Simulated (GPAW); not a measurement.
# BaC2 (I4/mmm) in GPAW: single point with PBEsol

Aim: the single point of BaC2 with PBEsol.

All numbers are computed with GPAW 26.7.0; they aren't measurements. Logs are shortened: lines on timing, memory, paths and dates and some standing lists are left out, and cuts for length are marked. The log counts tension as positive stress, the text compression.

### 1 The undisturbed crystal

Symmetry: I4/mmm, No. 139, tetragonal system. The conventional cell has a = 4.407 Å, b = 4.407 Å, c = 7.269 Å, α = 90.00°, β = 90.00°, γ = 90.00°. Around Ba (site symmetry 4/mmm) lie 10 C at 3.00 to 3.18 Å. C (site symmetry 4mm) is surrounded by 1 C at 1.26 Å.

The cell comes from a database or a generator and needn't be the stable form of this composition.

### 2 Single point, PBEsol (atoms moved at random, drawn with an rms of 0.05 Å)

The input, run.py:

```python
from ase import Atoms
from ase.dft.bandgap import bandgap
from ase.io import write
from ase.units import GPa
from ase.parallel import parprint
from gpaw import GPAW, PW, setup_paths

setup_paths.insert(0, '.')

atoms = Atoms(['Ba', 'C', 'C'],
              cell=[[-2.203521, 2.203521, 3.634493],
                    [2.203521, -2.203521, 3.634493],
                    [2.203521, 2.203521, -3.634493]],
              scaled_positions=[[0.007244, -0.01591, -0.000355],
                                [0.402906, 0.412418, -0.001363],
                                [0.579702, 0.586878, 0.003364]],
              pbc=True)

calc = GPAW(mode=PW(800),
            xc='PBEsol',
            kpts={'size': (9, 9, 9), 'gamma': True},
            occupations={'name': 'fermi-dirac', 'width': 0.05},
            nbands=19,
            convergence={'density': 1e-05, 'energy': 1e-05},
            maxiter=150,
            txt='gpaw.txt')
atoms.calc = calc
energy = atoms.get_potential_energy()
forces = atoms.get_forces()
stress = atoms.get_stress()
calc.write('gs.gpw')
write('result.traj', atoms)
parprint(f'Energy: {energy:.6f} eV')
parprint('Forces (eV/A):')
parprint(forces.round(4))
parprint('Stress (GPa):', (stress / GPa).round(3))
parprint('Fermi level:', round(calc.get_fermi_level(), 4), 'eV')
parprint(f'Gap: {bandgap(calc)[0]:.4f} eV, direct: {bandgap(calc, direct=True)[0]:.4f} eV')
```

Potentials or basis: PAW data sets generated in the run's folder for this functional, pw.

Command:

```
> gpaw-setup -f PBEsol Ba C
> OMP_NUM_THREADS=1 mpirun -n 4 gpaw python run.py
```

gpaw.txt:

```text
__  _  _
 | _ |_)|_||  |
 |__||  | ||/\| - 26.7.0

Input parameters:
  mode=PW(ecut=800.0),
  convergence={'density': 1e-05, 'energy': 1e-05},
  kpts=MonkhorstPack(size=(9, 9, 9), gamma=True),
  maxiter=150,
  nbands=19,
  occupations=Occupations(name='fermi-dirac', width=0.05),
  xc=XC(name='PBEsol')

Diagonalizing LCAO Hamiltonian
Converting LCAO to pw mode

        C
        C

       Ba

Atoms  # Å, Bohr magnetons
|   | symbol |         x |         y |         z |    initial magnetic moments |
|---|--------|-----------|-----------|-----------|-----------------------------|
| 0 |     Ba | -0.051803 |  0.050238 | -0.030206 | ( 0.0000,  0.0000,  0.0000) |
| 1 |      C |  0.017956 | -0.023963 |  2.968243 | ( 0.0000,  0.0000,  0.0000) |
| 2 |      C |  0.023225 | -0.008400 |  4.227700 | ( 0.0000,  0.0000,  0.0000) |

Unit cell  # Å
| periodic |         x |         y |         z |  lengths |     angles |
|----------|-----------|-----------|-----------|----------|------------|
|      yes | -2.203521 |  2.203521 |  3.634493 | 4.787541 | 125.192029 |
|      yes |  2.203521 | -2.203521 |  3.634493 | 4.787541 | 125.192029 |
|      yes |  2.203521 |  2.203521 | -3.634493 | 4.787541 |  81.220209 |

Number of symmetries: 1
Symmetry operations  # r_c * U_cc + t_c -> r_c
|   | kind |            matrix            |
|---|------|------------------------------|
| 0 |  E   |  1, 0, 0,  0, 1, 0,  0, 0, 1 |

BZ-sampling:
  Number of BZ points: 729
  Number of IBZ points: 365

  Monkhorst-Pack size: [9, 9, 9]
  Monkhorst-Pack shift: [0, 0, 0]

K-points  # in reciprocal-cell coordinates
|     |                                coordinates |     weight |
|-----|--------------------------------------------|------------|
|   0 | (  0.00000000,   0.00000000,   0.00000000) | 0.00137174 |
|   1 | (  0.00000000,   0.00000000,   0.11111111) | 0.00274348 |
|   2 | (  0.00000000,   0.00000000,   0.22222222) | 0.00274348 |
|   3 | (  0.00000000,   0.00000000,   0.33333333) | 0.00274348 |
|   4 | (  0.00000000,   0.00000000,   0.44444444) | 0.00274348 |
|   5 | (  0.00000000,   0.11111111,  -0.44444444) | 0.00274348 |
|   6 | (  0.00000000,   0.11111111,  -0.33333333) | 0.00274348 |
|   7 | (  0.00000000,   0.11111111,  -0.22222222) | 0.00274348 |
|   8 | (  0.00000000,   0.11111111,  -0.11111111) | 0.00274348 |
|   9 | (  0.00000000,   0.11111111,   0.00000000) | 0.00274348 |
| ... |                                            |            |
| 364 | (  0.44444444,   0.44444444,   0.44444444) | 0.00274348 |

Plane wave coefficients: 3676
Cutoff: 800.0 eV

Spin-components: 1 (collinear spins)
Bands:           19
Projectors:      16
Spin-degeneracy: 2
Datatype:        complex128

Parallelization:
  kpt:    4
  domain: 1
  band:   1

Density:
  Valence electrons: 18.0
  Components: 1
  Grid points: [32 32 32]
  Charge: 0.0  # |e|

Potential:
  Grid points: [32 32 32]

species:
  Ba:
    name:    Barium
    Z:       56.0
    valence: 10
    core:    46
    charge:  0.0  # [|e|]
    compensation charges:
      type: gauss
      rc: 0.37  # [Å]
      lmax: 2
    cutoffs:
      filter: 2.06  # [Å]
      core: 2.33  # [Å]
    projectors
    | kind |    occ | energy [eV] | rcut [Å] |
    |------|--------|-------------|----------|
    |   5s |  2.000 |     -33.673 |    1.164 |
    |   6s |  2.000 |      -3.245 |    1.164 |
    |   5p |  6.000 |     -18.749 |    1.164 |
    |    p |        |       0.000 |    1.164 |
    |    d |        |       0.000 |    1.164 |
    |    d |        |      27.211 |    1.164 |

    Using partial waves for Ba as LCAO basis

  C:
    name:    Carbon
    Z:       6.0
    valence: 4
    core:    2
    charge:  0.0  # [|e|]
    compensation charges:
      type: gauss
      rc: 0.20  # [Å]
      lmax: 2
    cutoffs:
      filter: 1.14  # [Å]
      core: 1.14  # [Å]
    projectors
    | kind |    occ | energy [eV] | rcut [Å] |
    |------|--------|-------------|----------|
    |   2s |  2.000 |     -13.648 |    0.635 |
    |   2p |  2.000 |      -5.232 |    0.635 |
    |    s |        |      13.563 |    0.635 |
    |    p |        |      21.979 |    0.635 |
    |    d |        |       0.000 |    0.635 |

    Using partial waves for C as LCAO basis

Reference energy: -223236.651957  # eV

eigensolver:
  PPCG
  Converge bands: occupied
  niter=2

density mixing:
  MSR1-Mixer
  Pratt-step length: 0.05
  Maximum mixing coefficient: 0.75
  Old densities: 10
  SVD Regularization: 0.005
  Good broyden scale: 1.0
  Trust region scale: 1.0
  Backstep threshold: 4.0
  History deletion threshold: 6.0
  Fourier metric: weight=20.0, sigma=0.015

occupation numbers:
  Fermi-Dirac:
    width: 0.0500  # eV

poisson solver:
  ecut: 6400.0  # eV

xc functional:
  name: PBEsol with 2 nearest neighbor stencil

convergence criteria:
- Maximum integral of absolute [dens]ity change: 1e-05 electrons / valence electron
- Maximum [total energy] change in last 3 cyles: 1e-05 eV / valence electron
- Maximum integral of absolute [eigenst]ate change: 4e-08 eV^2 / valence electron
maximum number of iterations: 150

SCF iterations
|iter     | |      energy | eigst |  dens |
|---------|-|-------------|-------|-------|
|iter:   1| |  -23.658725 | +0.15 |       |
|iter:   2| |  -23.044601 | -1.87 | -0.85 |
|iter:   3| |  -20.852058 | -0.96 | -0.90 |
|iter:   4| |  -20.835959 | -2.53 | -1.54 |
|iter:   5| |  -20.837570 | -3.30 | -1.88 |
|iter:   6| |  -20.837677 | -4.76 | -2.72 |
|iter:   7| |  -20.837697c| -5.50 | -3.22 |
|iter:   8| |  -20.837693c| -6.11 | -3.50 |
|iter:   9| |  -20.837693c| -7.89c| -4.10 |
|iter:  10| |  -20.837693c| -7.60c| -4.66 |
|iter:  11| |  -20.837693c| -8.57c| -5.45c|

Converged in 11 steps
Energy contributions relative to reference atoms: (reference = -223236.651957)

Energy contributions:
  Kinetic:          17.125103
  Coulomb:         -17.050629
  Zero:             -0.011151
  External:          0.000000
  Xc:              -20.901015
  Entropy:          -0.000000
  Spinorbit:         0.000000
  ----------------------------
  Free energy:     -20.837693
  Extrapolated:    -20.837693

dipole moment: (38.537744, -11.851481, -22.887256)  # |e|*Ang

Fermi level: 4.477
Eigenvalues  # (at kpt = [0.000, 0.000, 0.000])
| band index |      eig [eV] | occ [0-2] |
|------------|---------------|-----------|
|          0 |       -22.391 |     2.000 |
|          1 |        -8.466 |     2.000 |
|          2 |        -7.497 |     2.000 |
|          3 |        -7.485 |     2.000 |
|          4 |        -7.411 |     2.000 |
|          5 |         1.122 |     2.000 |
|          6 |         1.924 |     2.000 |
|          7 |         2.741 |     2.000 |
|          8 |         2.751 |     2.000 |
|          9 |         6.854 |     0.000 |
|         10 |         6.858 |     0.000 |
|         11 |         7.400 |     0.000 |
|         12 |         8.317 |     0.000 |
|         13 |         9.506 |     0.000 |
|         14 |        11.632 |     0.000 |
|         15 |        12.129 |     0.000 |
|         16 |        13.137 |     0.000 |
|        ... |               |           |
|         18 |        17.357 |     0.000 |

Gap: 1.569 eV
Transition (v -> c):
  (s=0, k=332, n=8, [0.44, 0.11, -0.11]) -> (s=0, k=288, n=9, [0.44, -0.44, 0.00])
Direct/indirect transitions are different
Direct gap: 2.295 eV
Transition at: (s=0, k=288, n=8, [0.44, -0.44, 0.00])

Forces  # eV/Ang
|        x |        y |        z |
|----------|----------|----------|
|  0.10889 | -0.10033 | -0.01352 |  # Ba   0
| -0.05338 |  0.05356 | -0.38152 |  # C    1
| -0.05552 |  0.04677 |  0.39496 |  # C    2

Stress tensor  # eV/Ang^3
|         x |         y |         z |
|-----------|-----------|-----------|
|  0.012092 |  0.000972 | -0.000212 |
|  0.000972 |  0.012069 | -0.000529 |
| -0.000212 | -0.000529 |  0.007040 |

# Writing to gs.gpw (mode='')
```

Run time: 1.7 min. Hardware: 4 MPI ranks of Arm Neoverse V1, shared host; peak memory 0.37 GiB.

Results:

| Item | Value |
| --- | --- |
| Free energy | -20.8377 eV |
| Pressure | -1.7 GPa |
| Largest force | 0.402 eV/Å |
| Band gap on the k mesh | 1.57 eV, indirect (least direct gap 2.29 eV) |

Forces in eV/Å, atoms in the order of the input:
```
Ba   0.109 -0.100 -0.014
C   -0.053  0.054 -0.382
C   -0.056  0.047  0.395
```

Stress tensor (GPa, compression positive):
```
-1.94 -0.16  0.03
-0.16 -1.93  0.08
 0.03  0.08 -1.13
```

Caveat: spin-orbit coupling is left out, which moves the levels of the heavy elements; an odd mesh through Γ misses points on the zone boundary, where band edges often lie.
